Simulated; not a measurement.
Band structure of CaCN₂

```
Ca C N
1.0
     1.84653    1.06609    4.93877
    -1.84653    1.06609    4.93877
     0.00000   -2.13219    4.93877
Ca C N
1 1 2
Cartesian
  0.0000 0.0000 0.0000
  0.0000 0.0000 7.4082
  0.0000 0.0000 6.1780
  0.0000 0.0000 8.6383
```

Atom numbers follow the list: Ca1, C2, N3, N4.

The conventional cell has a = 3.693 Å, b = 3.693 Å, c = 14.816 Å, α = 90.00°, β = 90.00°, γ = 120.00°. Ca (atom 1) has 6 N at 2.47 Å as nearest neighbours. Around C (atom 2) lie 2 N at 1.23 Å. N (atom 3) has 1 C at 1.23 Å as nearest neighbours.

The cell is the one relaxed in the Materials Project (mp-4124), not relaxed further here; entries there can be hypothetical.

Method: DFT, r2SCAN, all-electron LAPW, scalar-relativistic.

The runs use a Γ-centred 9×9×9 k mesh, Fermi–Dirac smearing of 0.02 eV, basis error target 1 meV/atom, no spin polarisation.

Points in fractions of the reciprocal vectors of this cell: Γ (0, 0, 0), T (0.5, 0.5, 0.5), H2 (0.802, 0.198, 0.5), H0 (0.5, -0.198, 0.198), L (0.5, 0, 0), S0 (0.349, -0.349, 0), S2 (0.651, 0, 0.349), F (0.5, 0, 0.5). The path joins them by straight lines in the order Γ–T–H2–H0–L–Γ–S0–S2–F; legs that retrace an earlier one aren't tabulated. Energies are in eV from the top of the valence band.

Q: Metal or insulator at this level of theory?

A: An insulator or semiconductor: gap 3.98 eV, indirect from T (0.5, 0.5, 0.5) to Γ.

Q: Tabulate bands 17 to 21, counted from the lowest band of the run, along the path.

A: 
```csv
k (1/Å),point,band 17,band 18,band 19,band 20,band 21
0.00,Γ,-3.72,-1.02,-1.02,3.98,6.62
0.16,,-3.86,-0.88,-0.88,4.08,6.52
0.32,,-4.16,-0.54,-0.54,4.34,5.93
0.48,,-4.26,-0.17,-0.17,4.67,5.25
0.64,T,-4.30,0.00,0.00,4.84,4.98
0.89,,-4.32,-0.27,-0.10,4.91,5.13
1.15,,-4.39,-0.85,-0.34,5.11,5.48
1.41,,-4.58,-1.31,-0.61,5.36,5.80
1.66,H2,-4.47,-1.38,-0.81,5.81,5.84
1.78,,-4.44,-1.35,-0.83,5.69,6.03
1.90,,-4.43,-1.34,-0.84,5.64,6.18
2.01,,-4.44,-1.35,-0.83,5.69,6.03
2.13,H0,-4.47,-1.38,-0.81,5.81,5.84
2.29,,-4.44,-1.18,-0.88,5.37,6.16
2.46,,-4.46,-0.91,-0.87,4.87,6.19
2.63,,-4.49,-0.92,-0.59,4.50,6.06
2.80,L,-4.43,-0.93,-0.47,4.37,6.02
3.05,,-4.37,-0.93,-0.55,4.61,6.19
3.30,,-4.14,-0.94,-0.75,5.18,5.64
3.55,,-3.85,-0.99,-0.94,4.42,6.13
3.80,Γ,-3.72,-1.02,-1.02,3.98,6.62
4.10,,-3.88,-0.97,-0.96,4.58,6.16
4.40,,-4.18,-0.93,-0.89,5.45,5.76
4.69,,-4.41,-1.01,-0.90,5.29,5.82
4.99,S0,-4.43,-1.34,-0.84,5.64,6.18
5.10,,-4.44,-1.32,-0.85,5.62,6.07
5.21,,-4.44,-1.31,-0.85,5.63,6.01
5.32,,-4.44,-1.32,-0.85,5.62,6.07
5.43,S2,-4.43,-1.34,-0.84,5.64,6.18
5.55,,-4.39,-1.49,-0.82,5.73,6.12
5.68,,-4.35,-1.62,-0.80,5.40,6.43
5.81,,-4.32,-1.70,-0.78,5.12,6.56
5.94,F,-4.30,-1.73,-0.78,5.02,6.59
```

The run behind this (4 atoms in its input) took 2.9 min of wall time on one thread (processor not recorded). The program was a development build.
